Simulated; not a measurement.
Write the native input for the program that does the following.

| Item | Value |
| --- | --- |
| Task | single point |
| Functional | PBE |
| Potentials or basis | built-in PAW |
| Cutoff | 420 eV (not typed: the program's choice for these potentials) |
| k mesh | 10 × 10 × 3 |
| Occupations | fermi-dirac, width 0.05 eV |
| Spin | collinear spin, antiferromagnetic start |
| Starting moments | [1.0, -1.0, 0.0, 0.0, 0.0, 0.0] μB |

Crystal: NiO2.

```
Ni O
1.0
     2.91215    0.00000    0.00000
    -1.45608    2.52200    0.00000
     0.00000    0.00000   10.55527
Ni O
2 4
Direct
  0.00000 0.00000 0.50000
  0.00000 0.00000 0.00000
  0.33333 0.66667 0.58908
  0.33333 0.66667 0.91092
  0.66667 0.33333 0.41092
  0.66667 0.33333 0.08908
```

The cell comes from a database or a generator and needn't be the stable form of this composition.

These files were run (other wordings do the same):

input.yaml

```yaml
crystal:
  lattice:
    - [2.9121517351, 0.0, 0.0]
    - [-1.4560758676, 2.5219973823, 0.0]
    - [0.0, 0.0, 10.55527]
  atoms:
    - { symbol: Ni, position: [0.0, 0.0, 0.5], spin: 1.0 }
    - { symbol: Ni, position: [0.0, 0.0, 0.0], spin: -1.0 }
    - { symbol: O, position: [0.3333333333, 0.6666666667, 0.589079] }
    - { symbol: O, position: [0.3333333333, 0.6666666667, 0.910921] }
    - { symbol: O, position: [0.6666666667, 0.3333333333, 0.410921] }
    - { symbol: O, position: [0.6666666667, 0.3333333333, 0.089079] }
hamiltonian:
  xc: pbe
  pseudopotentials: { kind: paw }
magnetization:
  spin_polarized: true
kpoints:
  mp_grid: { grid: [10, 10, 3] }
scf:
  occupations: { method: fermi_dirac, width: 0.05 }
output:
  forces: true
  stress: true
  eigenvalues: true
```

Potentials or basis: built-in PAW.

Launch:

```bash
$ dft run input.yaml --threads 2 --pin off --max-ram 5632MiB --backend cpu --events-out ev --progress --plain --runs-dir out
```

It gave:

| Property | Result |
| --- | --- |
| Pressure | -9.7 GPa |
| Largest force | 0.598 eV/Å |
| Band gap on the k mesh | 0.97 eV, indirect (least direct gap 1.27 eV) |
| Net moment | 0.00 μB per cell |
| Absolute moment | 0.00 μB per cell |

Caveat: odd divisions of the mesh miss points on the zone boundary, where band edges often lie, so the gap on the mesh can be too wide; the pressure holds a Pulay correction of +0.7 GPa for the finite cutoff; the starting moments weren't kept.

Run time: 29 s on 2 threads of Arm Neoverse V2 (shared host), peak memory 0.54 GiB.
